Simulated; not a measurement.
Set up this calculation, as the native input.

- Task: electric field gradients
- Functional: BPBE
- Potentials or basis: JTH PAW
- Cutoff: 1230 eV (not typed: the program's choice for these potentials)
- k mesh: 12 × 12 × 12
- Occupations: methfessel-paxton, width 0.1 eV
- Spin: non-collinear spin, ferromagnetic start
- Starting moments: [[1.0, 0.0, 0.0], [0.0, 0.0, 0.0], [0.0, 0.0, 0.0]] μB

Crystal: TiH2.

```
Ti H
1.0
    -1.59803    1.61903    2.10445
     1.63137   -1.62056    2.13054
     1.56881    1.59135   -2.10559
Ti H
1 2
Direct
  0.00000 0.00000 0.00000
  0.25000 0.75000 0.50000
  0.75000 0.25000 0.50000
```

The cell isn't the ideal one: cell strained at random at fixed volume.

These files were run (other wordings do the same):

input.yaml

```yaml
crystal:
  lattice:
    - [-1.598028, 1.619033, 2.104446]
    - [1.63137, -1.620564, 2.130541]
    - [1.568812, 1.591348, -2.105591]
  atoms:
    - { symbol: Ti, position: [0.0, 0.0, 0.0], spin: 1.0, spin_axis: [1.0, 0.0, 0.0] }
    - { symbol: H, position: [0.25, 0.75, 0.5] }
    - { symbol: H, position: [0.75, 0.25, 0.5] }
hamiltonian:
  xc: { exchange: b88, correlation: pbe }
  pseudopotentials: { kind: paw, source: jth }
magnetization:
  noncollinear: true
  spin_orbit: false
kpoints:
  mp_grid: { grid: [12, 12, 12] }
scf:
  occupations: { method: methfessel_paxton, width: 0.1 }
output:
  forces: true
  stress: true
  eigenvalues: true
  efg: {}
```

Potentials or basis: JTH PAW.

The run is started by

```sh
$ dft run input.yaml --threads 2 --pin off --max-ram 5120MiB --backend cpu --events-out ev --progress --plain --runs-dir out
```

Results of the run:

* Pressure: -1.0 GPa
* Largest force: 0.062 eV/Å
* Band gap on the k mesh: none (metal or under the smearing width)
* Net moment: 0.00 μB per cell
* Absolute moment: 0.00 μB per cell

Caveat: the starting moments weren't kept.

Wall time 2.7 min on 2 threads of Intel(R) Xeon(R) Platinum 8375C CPU @ 2.90GHz (Ice Lake) (shared host), peak memory 4 GiB.
